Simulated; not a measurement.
A first try at a point defect in a supercell of HgTe, space group F-43m, using the program through its Python package.

The script, `hgte.py`:
```python
# -*- coding: utf-8 -*-
"""An interstitial in a supercell of HgTe, against the perfect cell."""

import dft as az
from ase import Atoms
import numpy as np


def main():
    atoms = Atoms(
        ["Hg", "Te"],
        scaled_positions=[
            (0.0, 0.0, 0.0),
            (0.25, 0.25, 0.25),
        ],
        cell=[
            (0.0, 3.2145, 3.2145),
            (3.2145, 0.0, 3.2145),
            (3.2145, 3.2145, 0.0),
        ],
        pbc=True,
    )
    system = az.Crystal.from_ase(atoms)
    host = system.supercell(2)
    defective = host.interstitial("Li", at=(0.5, 0.5, 0.5))

    def prepare(structure):
        return (
            structure.calculation()
            .basis(38 * az.rydberg)
            .scf(tolerance=1e-10)
            .kpoints(2, 2, 2, center="gamma")
            .functional("pbe")
            .occupations("fermi_dirac", width=0.02)
            .band_table()
        )


    # the dielectric constant is a typed guess; take it from a response run in earnest
    perfect = prepare(host).run(threads=1).report
    job = prepare(defective)
    job = job.charge(1)
    job = job.charged_corrections(epsilon=5.0)
    job = job.relax(force_tolerance=0.03, max_steps=30)
    outcome = job.run(threads=1)
    data = outcome.report

    n_host, n_defect = len(perfect["lattice"]["sites"]), len(data["lattice"]["sites"])
    print(f"perfect cell: {n_host} atoms, F = {perfect['free_energy_ev']:.4f} eV")
    print(f"defect cell:  {n_defect} atoms, F = {data['free_energy_ev']:.4f} eV")
    # chemical potentials are still to be added to this difference
    print(f"difference {data['free_energy_ev'] - perfect['free_energy_ev']:.4f} eV (no chemical potentials)")
    print(f"point-charge correction {outcome.charged_corrections().monopole_ev:.3f} eV at charge {1:+d}")

    pull = np.linalg.norm(data["forces_ev_ang"], axis=1)
    for atom in np.argsort(-pull)[:5]:
        print(f"force on {outcome.lattice.sites[atom].symbol}{atom}: {pull[atom]:.3f} eV/A")

    for label, run in (("perfect", perfect), ("defect", data)):
        levels, filled = np.array(run["eigenvalues_ev"][0]), np.array(run["occupations"][0])
        top = int(np.argmin(np.abs(levels - run["fermi_energy_ev"])))
        window = slice(max(top - 3, 0), top + 4)
        print(label, "levels near E_F at the first k-point:", ", ".join(f"{e - run['fermi_energy_ev']:.2f} ({f:.2f})" for e, f in zip(levels[window], filled[window])))


if __name__ == "__main__":
    main()
```

Output of `python hgte.py`:
```text
Traceback (most recent call last):
  File "hgte.py", line 67, in <module>
    main()
    ~~~~^^
  File "hgte.py", line 40, in main
    perfect = prepare(host).run(threads=1).report
              ~~~~~~~^^^^^^
  File "hgte.py", line 30, in prepare
    .basis(38 * az.rydberg)
                ^^^^^^^^^^
  ...
dft.errors.NameNotExported: module 'dft' has no attribute 'rydberg'
```
(Library frames cut from the traceback.)

Why does it end like this?

The fault: the package has no unit of that spelling. The change:

```diff
--- before
+++ after
@@ -29,3 +29,3 @@
             structure.calculation()
-            .basis(38 * az.rydberg)
+            .basis(38 * az.Ry)
             .scf(tolerance=1e-10)
```

With that change:

`python hgte.py` gives:
```text
perfect cell: 16 atoms, F = -166348.5289 eV
defect cell:  17 atoms, F = -166563.3103 eV
difference -214.7814 eV (no chemical potentials)
point-charge correction 0.513 eV at charge +1
force on Te9: 0.032 eV/A
force on Te1: 0.032 eV/A
force on Te3: 0.032 eV/A
force on Te5: 0.032 eV/A
force on Hg6: 0.028 eV/A
perfect levels near E_F at the first k-point: -0.70 (2.00), -0.01 (1.33), -0.01 (1.33), -0.01 (1.33), 0.69 (0.00), 0.69 (0.00), 0.69 (0.00)
defect levels near E_F at the first k-point: -0.68 (2.00), -0.01 (1.33), -0.01 (1.33), -0.01 (1.33), 0.46 (0.00), 0.75 (0.00), 0.75 (0.00)
```

Caveats:
- Absolute energies stand on the zero of these potentials, so only differences at equal settings mean something. A total without «per atom» is that of the cell as typed.
- The computed bands are complete only to about 5.0 eV above the Fermi level.
- The relaxation stopped at 0.028 eV/Å, so the energy gained is a lower bound and displacements are uncertain.
- The gap on the mesh is very small: a semilocal functional closes or nearly closes the gap of many narrow semiconductors.
- The difference holds no chemical potentials.
- Each cell's levels count from its own Fermi level and aren't aligned; one k-point can hide that the defect cell is metallic.
- The structure is a deposited one; some such entries were measured under pressure or heat, so a shift against it needn't be the functional's error alone.
- Gaps and levels are Kohn-Sham values on a finite set of k-points, without spin-orbit coupling.
- The supercell is small, so the defect meets its images and the energies aren't those of an isolated defect; a partly filled defect level may also lower its energy by spin or distortion. For a charged cell the difference holds no correction, alignment or term for the electrons' reservoir.
- Hardware and time: 2.4 min on 1 thread of Arm Neoverse V1 (shared host), peak memory 1.3 GiB.
